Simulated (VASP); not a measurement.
# Cr: convergence, self-consistent run

Cr, Im-3m (no. 229), 1 atom in the cell. PBE; PAW potentials Cr_pv (PBE set). VASP 6.6.1.

Wanted: energy within 1 meV/atom; forces within 0.005 eV/Å; pressure within 0.1 GPa.

POSCAR:
```
Cr
1.0
   -1.4844496776      1.4844496776      1.4844496776
    1.4844496776     -1.4844496776      1.4844496776
    1.4844496776      1.4844496776     -1.4844496776
Cr
1
Direct
    0.0000000000      0.0000000000      0.0000000000
```

## One numerical tag moved

| One numerical tag moved | Energy less reference (meV/atom) | Forces, largest deviation (eV/Å) | Pressure (GPa) | SCF iterations |
|---|---|---|---|---|
| default | 0.0 | 0.0000 | -24.66 | 15 |
| NDAV = 2 | 0.0 | 0.0000 | -24.66 | 15 |
| LDIAG = F | 0.0 | 0.0000 | -24.66 | 16 |
| LASYNC = T | 0.0 | 0.0000 | -24.66 | 15 |
| WEIMIN = 0.0 | 0.0 | 0.0000 | -24.66 | 15 |
| LCORR = F | 0.0 | 0.0000 | -24.66 | 15 |
| RANDOM_GENERATOR = pcg_32 | 0.0 | 0.0000 | -24.66 | 15 |
| EBREAK = 0.0001 | 0.0 | 0.0000 | -24.66 | 15 |
| DEPER = 0.05 | 0.0 | 0.0000 | -24.66 | 15 |

Chosen: default.

## The input

INCAR:
```
PREC = Accurate ; ENCUT = 520
EDIFF = 1E-7 ; ISMEAR = 1
SIGMA = 0.1 ; LREAL = False
LASPH = True ; ALGO = Normal
NELM = 100 ; ISIF = 2
LWAVE = False ; LCHARG = False
ISPIN = 2 ; MAGMOM = 3
LORBIT = 11 ; LMAXMIX = 4
```

KPOINTS:
```
k-points
0
Gamma
  10 10 10
```

Commands:
```
cat potpaw_PBE.64/Cr_pv/POTCAR > POTCAR
mpirun -np 1 vasp_std > vasp.out
```

The chosen input took VASP 6.6.1 9.2 s on 1 core (Intel Xeon Platinum 8559C (Emerald Rapids)), a shared host.
